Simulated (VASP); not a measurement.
## TiSi: band structure with revPBE

The system is TiSi.

```xyz
2
Lattice="3.7989 0.0000 0.0000 0.0000 1.8067 2.1395 0.0000 -1.8067 2.1395" Properties=species:S:1:pos:R:3 pbc="T T T"
Ti    0.0000    0.0000    0.1919
Si    1.8995    0.0000    2.3819
```

The cell comes from a database or a generator and needn't be the stable form of this composition.

```json
{
  "Program": "VASP 6.6.1",
  "Task": "band structure",
  "Functional": "revPBE",
  "Potentials or basis": "VASP PAW PBE potentials, release 64 (Ti_sv, Si)",
  "Cutoff": "520 eV",
  "k mesh": "7 × 10 × 10",
  "Occupations": "fermi-dirac, width 0.05 eV",
  "Spin": "no spin polarisation",
  "Further INCAR settings": "ALGO = Normal; EDIFF = 1e-07; NBANDS = 15"
}
```

- Band gap along the path: none (metal or under the smearing width)

Levels at the corners of the path, in eV from the Fermi level:
```
point  band 5  band 6  band 7  band 8  band 9  band 10  band 11  band 12
    Γ  -11.64   -2.33   -1.59   -1.04    1.66     2.40     2.87     5.18
    X   -5.85   -3.65   -2.84   -0.74   -0.62    -0.01     3.50     3.75
    X   -5.85   -3.65   -2.84   -0.74   -0.62    -0.01     3.50     3.75
    S   -7.57   -6.25   -2.77   -0.82    1.78     2.34     4.23     4.85
    S   -7.57   -6.25   -2.77   -0.82    1.78     2.34     4.23     4.85
    R   -7.83   -4.72   -2.59   -1.68    1.45     1.84     1.94     3.37
    R   -7.83   -4.72   -2.59   -1.68    1.45     1.84     1.94     3.37
    A   -4.77   -4.61   -3.58   -1.90    1.87     2.12     2.63     4.16
    A   -4.77   -4.61   -3.58   -1.90    1.87     2.12     2.63     4.16
    Z  -10.28   -6.43   -0.74    0.60    0.66     1.78     2.97     6.98
    Z  -10.28   -6.43   -0.74    0.60    0.66     1.78     2.97     6.98
    Γ  -11.64   -2.33   -1.59   -1.04    1.66     2.40     2.87     5.18
    Γ  -11.64   -2.33   -1.59   -1.04    1.66     2.40     2.87     5.18
    Y   -5.79   -3.80   -1.35   -1.23   -0.80    -0.22     3.00     3.18
    Y   -5.79   -3.80   -1.35   -1.23   -0.80    -0.22     3.00     3.18
   X1   -5.85   -3.65   -2.84   -0.74   -0.62    -0.01     3.50     3.75
   X1   -5.85   -3.65   -2.84   -0.74   -0.62    -0.01     3.50     3.75
   A1   -4.77   -4.61   -3.58   -1.90    1.87     2.12     2.63     4.16
   A1   -4.77   -4.61   -3.58   -1.90    1.87     2.12     2.63     4.16
    T   -4.83   -3.74   -3.22   -3.15    2.17     2.48     2.79     4.11
    T   -4.83   -3.74   -3.22   -3.15    2.17     2.48     2.79     4.11
    Y   -5.79   -3.80   -1.35   -1.23   -0.80    -0.22     3.00     3.18
    Z  -10.28   -6.43   -0.74    0.60    0.66     1.78     2.97     6.98
    T   -4.83   -3.74   -3.22   -3.15    2.17     2.48     2.79     4.11
```

Run time: 66 s on 1 thread of Intel(R) Xeon(R) Platinum 8375C CPU @ 2.90GHz (Ice Lake), on a shared host, peak memory 0.22 GiB.

Caveat: the log is that of the step along the path at fixed density, whose energy, stress, charges and moments have no meaning.
